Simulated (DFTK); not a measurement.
Wanted: the native input for a DFTK 0.8.2 run.

```yaml
Task: single point
Functional: PBE
Potentials_or_basis: SPMS 1.0 (PBE)
Cutoff: 1225 eV
k_mesh: 9 × 9 × 9
Occupations: fermi-dirac, width 0.05 eV
Spin: no spin polarisation
Valence_electrons: Al 3, Ir 17
SCF_tolerance_on_the_density: 1e-06
```

AlIr:

```xyz
2
Lattice="2.9946 0.0000 0.0000 0.0000 2.9946 0.0000 0.0000 0.0000 2.9946" Properties=species:S:1:pos:R:3 pbc="T T T"
Ir    1.4973    1.4973    1.4973
Al    0.0000    0.0000    0.0000
```

The cell comes from a database or a generator and needn't be the stable form of this composition.

The input as run:

run.jl

```julia
using DFTK
using PseudoPotentialData
using Unitful, UnitfulAtomic
using LinearAlgebra, Printf
include("save.jl")
disable_threading()

# lattice vectors are the columns
lattice = austrip(1u"Å") * [    2.99455485            0.0            0.0;
                      0.0     2.99455485            0.0;
                      0.0            0.0     2.99455485]
symbols   = [:Ir, :Al]
positions = [[0.5, 0.5, 0.5],
             [0.0, 0.0, 0.0]]
pseudopotentials = Dict(:Al => "Al.upf", :Ir => "Ir.upf")
elements = Dict(s => ElementPsp(s, pseudopotentials; rcut=10.0) for s in unique(symbols))
atoms    = [elements[s] for s in symbols]

build_model(lattice, positions; symmetries=true) =
    model_DFT(lattice, atoms, positions;
              functionals=PBE(),
              temperature=austrip(0.05u"eV"),
              smearing=Smearing.FermiDirac(),
              symmetries)
Ecut  = 45.0  # hartree
kgrid = [9, 9, 9]
tol   = 1e-6
to_GPa = ustrip(uconvert(u"GPa", 1u"hartree/bohr^3"))

model = build_model(lattice, positions)
basis = PlaneWaveBasis(model; Ecut, kgrid)
display(basis)
scfres = self_consistent_field(basis;
                               tol,
                               nbandsalg=AdaptiveBands(model; n_bands_converge=15))
display(scfres.energies)
@printf "Fermi level: %.6f eV\n" ustrip(auconvert(u"eV", something(scfres.εF, NaN)))
forces = compute_forces_cart(scfres)
println("Forces (eV/Å)")
for (s, f) in zip(symbols, forces)
    @printf "%-3s %12.6f %12.6f %12.6f\n" s ustrip.(auconvert.(u"eV/Å", f))...
end
stress = compute_stresses_cart(scfres)
println("Stress (GPa)")
display(round.(stress * to_GPa; digits=4))
println("Levels at the first k-point (eV): ", round.(ustrip.(auconvert.(u"eV", scfres.eigenvalues[1][1:scfres.n_bands_converge])); digits=4))
save_scf!(scfres; forces, stress)
```

Potentials or basis: SPMS 1.0 (PBE).

The run is started by

```console
$ julia --threads=1 run.jl  # save.jl only writes the numbers to a file and isn't shown; printed stress counts tension as positive; times include loading and compiling
```

It gave:

| Quantity | Value |
| --- | --- |
| Pressure | 4.3 GPa |
| Band gap on the k mesh | none (metal or under the smearing width) |

It took 84 s on 1 thread of Intel(R) Xeon(R) 6975P-C (Granite Rapids), on a shared host, peak memory 1.8 GiB.
